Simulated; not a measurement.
**Electric field gradients in Ta3N5**

The cell is a Materials Project structure (computed, not necessarily an observed phase), taken as it stands.

Space group Cmcm (No. 63); a = 3.8811, b = 10.2770, c = 10.3094 Å.

```
site  Wyckoff  site symmetry       x       y       z
 Ta1       4c            m2m  0.5000  0.3030  0.7500
 Ta2       8f            m..  0.5000  0.6333  0.9399
  N7       8f            m..  0.5000  0.4529  0.8812
  N8       8f            m..  0.5000  0.8081  0.0741
 N11       4c            m2m  0.5000  0.2632  0.2500
```

One atom of each set is listed; the run and its k-mesh use a cell of 16 atoms with edges of 5.49, 5.49, 10.31 Å.

The numbers come from a DFT calculation (PBE, plane waves and PAW, scalar-relativistic, 420 eV cutoff, Γ-centred 8×8×3 k-points, Fermi–Dirac smearing 0.02 eV).

C_Q = eQV_zz/h, which is 24.18 MHz for Q = 1 b and V_zz = 10²¹ V/m²; η = (V_xx − V_yy)/V_zz.

Ta-181: I = 7/2, Q = 3170 mb; ¹⁴N: I = 1, Q = 20.44 mb. Q values from Pyykkö, Mol. Phys. 116, 1328 (2018).

| site | atoms | first shell | V_zz (10²¹ V/m²) | η | C_Q (MHz) |
| --- | --- | --- | --- | --- | --- |
| Ta1 | 2 | 6 N at 2.05–2.14 Å | -9.51 | 0.05 | -729 |
| Ta2 | 4 | 6 N at 1.95–2.27 Å | 11.12 | 0.55 | 852 |
| N7 | 4 | 3 Ta at 1.95–2.05 Å | -2.36 | 0.82 | -1.17 |
| N8 | 4 | 4 Ta at 2.04–2.27 Å | 0.75 | 0.01 | 0.372 |
| N11 | 2 | 4 Ta at 2.06–2.23 Å | 0.82 | 0.05 | 0.404 |

Without spin–orbit coupling the gradients at and beside Ta can be off by some per cent, at some sites by more. With these PAW files V_zz is typically within 2 to 3 % of all-electron values, but misses above 10 % occur on Ta.

Run time: the run behind this (16 atoms in its input) took 2 min on one thread of Arm Neoverse N1, with a peak memory of 0.86 GiB. Command: `dft run input.yaml --threads 1 --pin off --max-ram 2560MiB --backend cpu --events-out ev --progress --plain --runs-dir out`. The host was shared, and the program was a development build.
